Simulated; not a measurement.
HBr (started from an entry of an open crystallographic database) with hydrogen sites as listed (r2SCAN+rVV10 geometry), in the program:

```
H Br
1.0
     0.00000    3.59411    3.59406
     1.66884    0.00000    3.59406
     1.66884    3.59411    0.00000
H Br
1 1
Direct
  0.00000 0.00000 0.00000
  0.50000 0.50000 0.50000
```

G0W0@HSE06 with 162 empty bands, a screening cutoff of 140 eV and a 4×4×4 mesh (PAW, contour deformation) gives 3.026 eV over the mesh points, from an HSE06 gap of 2.160 eV; it sums over 166 bands with 151 plane waves in the screening and a wave cutoff of 420 eV. G0W0 values are finite-basis, finite-mesh values. Spin-unpolarised throughout; all numbers are computed.

Task: Estimate the gap with starting point r2SCAN.

Result: 2.584 eV (-0.442 eV), from a Kohn-Sham gap of 1.357 eV.

Task: Estimate the gap with starting point PBE, mesh 6×6×6, empty bands 70, screening cutoff 80 eV.

Result: 2.552 eV (-0.474 eV), from a Kohn-Sham gap of 1.055 eV.

The runs are scalar-relativistic, without spin-orbit coupling.

Timing: 3 timed runs behind this (inputs of 2 atoms) took 41 to 83 s of wall time each, on 2 threads of Arm Neoverse V1. Launch command: `dft run input.yaml --threads 2 --pin off --max-ram 3686MiB --backend cpu --events-out ev --progress --plain --runs-dir out`. The hosts were shared, and the program was a development build.
